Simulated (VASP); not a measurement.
SiO2 (Quartz): relaxation of shape and atoms at fixed volume with LDA

SiO2 (Quartz):

```xyz
9
Lattice="4.7638 0.0000 0.0000 -2.3819 4.1256 0.0000 0.0000 0.0000 5.2561" Properties=species:S:1:pos:R:3 pbc="T T T"
Si    2.5540    0.0000    1.7520
Si    3.4868    2.2119    3.5041
Si    1.1049    1.9137    0.0000
O    -0.3421    1.6957    4.6706
O     1.0844    2.9814    1.1665
O    -0.7423    3.5740    2.9185
O     1.6396    0.5515    0.5855
O     2.0397    2.4299    4.0896
O     3.4663    1.1442    2.3376
```

The cell isn't the ideal one: a relaxed cell with its volume scaled by 0.94.

```
Program                : VASP 6.6.1
Task                   : relaxation of shape and atoms at fixed volume
Functional             : LDA
Potentials or basis    : VASP PAW LDA potentials, release 64 (Si, O)
Cutoff                 : 600 eV
k mesh                 : 6 × 6 × 5
Occupations            : gaussian, width 0.03 eV
Spin                   : no spin polarisation
Further INCAR settings : ALGO = Normal; EDIFF = 1e-07; IBRION = 2; EDIFFG = -0.01; NSW = 40; ISIF = 4
```

| Property | Result |
| --- | --- |
| Energy gained by relaxing | 25.5 meV/atom |
| Ionic steps | 17 |
| Pressure after relaxing | 2.6 GPa |
| Largest force after relaxing | 0.005 eV/Å |
| Band gap on the k mesh | 6.04 eV, indirect (least direct gap 6.25 eV) |

Forces in eV/Å, atoms in the order of the input:
```
Si   0.005  0.000  0.000
Si  -0.003  0.005  0.000
Si  -0.003 -0.005  0.000
O   -0.005  0.002  0.001
O    0.001 -0.005  0.001
O    0.004  0.003  0.001
O    0.004 -0.003 -0.001
O   -0.005 -0.002 -0.001
O    0.001  0.005 -0.001
```

The path:
```
step  energy change (eV)  largest force (eV/Å)  pressure (GPa)
   1              0.0000                0.8213           14.20
   2             -0.1422                0.3858            9.01
   3             -0.1770                0.2940            5.04
   4             -0.2003                0.3565            4.21
   5             -0.2064                0.5132            3.54
   6             -0.2136                0.4147            3.30
   7             -0.2264                0.1366            2.61
   8             -0.2277                0.0558            2.30
   9             -0.2279                0.0533            2.33
  10             -0.2284                0.0464            2.40
  11             -0.2289                0.0360            2.55
  12             -0.2290                0.0674            2.86
  13             -0.2291                0.0365            2.71
  14             -0.2292                0.0406            2.73
  15             -0.2292                0.0132            2.72
  16             -0.2293                0.0111            2.70
  17             -0.2294                0.0053            2.64
```

Final structure:
```xyz
9
Lattice="4.7497 0.0000 0.0000 -2.3749 4.1134 0.0000 0.0000 0.0000 5.2873" Properties=species:S:1:pos:R:3 pbc="T T T"
Si    0.2140    4.1134    1.7624
Si    3.4553    2.2420    3.5248
Si    1.0805    1.8714    0.0000
O    -0.4208    1.6668    4.7536
O     1.1417    2.9156    1.2288
O    -0.7210    3.6444    2.9912
O     1.6539    0.4690    0.5336
O     1.9541    2.4466    4.0585
O     3.5166    1.1978    2.2960
```

Levels at points of the mesh, in eV from the valence-band top:
| k point | band 20 | band 21 | band 22 | band 23 | band 24 | band 25 | band 26 | band 27 | band 28 | band 29 |
| --- | --- | --- | --- | --- | --- | --- | --- | --- | --- | --- |
| (0.00, 0.00, 0.00) | -1.14 | -1.08 | -1.08 | -0.21 | -0.21 | 6.04 | 9.10 | 9.10 | 10.21 | 10.21 |
| (0.50, 0.00, 0.00) | -1.09 | -0.93 | -0.61 | -0.31 | -0.04 | 8.48 | 9.15 | 9.46 | 9.46 | 10.71 |

Wall time 5.4 min on 4 MPI ranks on AMD EPYC 7R13 Processor (Zen 3) (shared host), peak memory 0.22 GiB a rank.

Caveat: an odd mesh through Γ misses points on the zone boundary, where band edges often lie.
